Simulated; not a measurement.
**TiO: stress in a strained cell**

Aim: deform TiO (xy engineering shear strain of +1 %) and compute stress, forces and field gradients with LAPW, PAW and all-electron datasets made for the crystal.

Method: DFT PBE, scalar-relativistic.

## Step 1: The system as given

The structure is cubic, space group Fm-3m (No. 225). Conventional cell: a = 4.293 Å, b = 4.293 Å, c = 4.293 Å, α = 90.00°, β = 90.00°, γ = 90.00°. Ti (site symmetry m-3m) is surrounded by 6 O at 2.15 Å. O (site symmetry m-3m) has 6 Ti at 2.15 Å as nearest neighbours.

Structure file:

```
Ti O
1.0
     0.00000    2.14650    2.14650
     2.14650    0.00000    2.14650
     2.14650    2.14650    0.00000
Ti O
1 1
Direct
  0.00000 0.00000 0.00000
  0.50000 0.50000 0.50000
```

Atoms are numbered in the order of the input: Ti1, O2.

## Step 2: The deformed structure

Space group Fm-3m before, Immm after.

## Step 3: Full-potential LAPW

input.yaml reads:

```yaml
crystal:
  lattice:
    - [0.0107325, 2.1465, 2.1465]
    - [2.1465, 0.0107325, 2.1465]
    - [2.1572325, 2.1572325, 0.0]
  atoms:
    - { symbol: Ti, position: [0.0, 0.0, 0.0] }
    - { symbol: O, position: [0.5, 0.5, 0.5] }
kpoints:
  mp_grid: { grid: [16, 16, 16] }
scf:
  occupations: { method: fermi_dirac, width: 0.08 }
hamiltonian:
  xc: pbe
  pseudopotentials: { kind: all_electron, lapw: { basis_error: 0.0005 } }
output:
  forces: true
  stress: true
  eigenvalues: true
```

## Step 4: PAW on the default files

Edit input.yaml of step 3 so:

```diff
@@ -14,3 +14,3 @@
   xc: pbe
-  pseudopotentials: { kind: all_electron, lapw: { basis_error: 0.0005 } }
+  pseudopotentials: { kind: paw }
 output:
@@ -19 +19,2 @@
   eigenvalues: true
+  efg: { contact_densities: true }
```

## Step 5: All-electron PAW on datasets made for the crystal

Edit input.yaml of step 4 so:

```diff
@@ -14,3 +14,3 @@
   xc: pbe
-  pseudopotentials: { kind: paw }
+  pseudopotentials: { kind: all_electron, datasets: crystal }
 output:
```

(Steps that only read results are left out.)

What does the calculation give? Wanted: pressure; largest shear or deviatoric stress.

The runs gave:

| quantity | value |
| --- | --- |
| pressure | LAPW -1.70, PAW -1.68, crystal datasets -1.70 GPa |
| largest shear or deviatoric stress (LAPW) | 0.09 GPa |

In words: The largest part of the stress beyond the pressure is 0.09 GPa in size, in the xy component; the atoms are carried along and not relaxed. No run of the undeformed cell stands beside it, so the pressure holds what the given cell had before the change. PAW: stress within 0.02 GPa of LAPW. Crystal datasets: stress within 0.01 GPa of LAPW.

Timing: 3 timed runs behind this (inputs of 2 atoms) took 12 s to 2.1 min of wall time each, on one thread (processor not recorded). The program was a development build.
